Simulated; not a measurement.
Formation energy of K₂Se

The computed numbers are results of PBE, scalar-relativistic (no spin polarisation) in a plane-wave PAW code at 420 eV, Γ-centred 8×8×8 mesh, 0.05 eV Gaussian smearing; PAW files: the program's generated set soft_2.

The chain of runs began from a cell as deposited in COD, expanded in volume.

Symmetry: Fm-3m, No. 225, cubic system. The conventional cell has a = 7.747 Å, b = 7.747 Å, c = 7.747 Å, α = 90.00°, β = 90.00°, γ = 90.00°. K (site symmetry -43m) has 4 Se at 3.35 Å as nearest neighbours. Around Se (site symmetry m-3m) lie 8 K at 3.35 Å. (Neighbours are counted to 15 % beyond the shortest distance.)

The elements were computed in their standard states with the same datasets, cutoff and functional. Absolute energies hang on the potentials; compare differences alone.

Energy of the relaxed cell (3 atoms, smearing extrapolated to zero): -8547.975 eV. Elements, in eV/atom: K -1537.782, Se -5469.079.

Question: What is the formation energy?

Answer: [-8547.975 − (2 × -1537.782 + 1 × -5469.079)] / 3 = -1.11 eV/atom, or -107 kJ per mole of atoms.

The value is for 0 K, without zero-point energy. Uncorrected semilocal values for oxides, chalcogenides and halides often miss by tenths of an eV an atom. A negative value shows stability against the elements alone, not against other compounds or structures.

Bader charges against formal ones: K +0.75 (+1), Se −1.51 (−2). The cations give up 75 % of the formal charge; Bader charges stay under formal ones because the anions' density reaches into the cations' basins.

Formal charges K⁺, Se²⁻ balance and leave closed shells on every ion, so a band insulator is expected, and the gap is 2.09 eV.

Semilocal functionals underestimate band gaps, commonly by a third or more.

Timing: the PBE single point behind this (3 atoms in its input) took 13 s of wall time on 2 threads of Arm Neoverse V2, with a peak memory of 0.45 GiB. Command: `dft run input.yaml --threads 2 --pin off --max-ram 2662MiB --backend cpu --events-out ev --progress --plain --runs-dir out`. The host was shared, and the program was a development build.
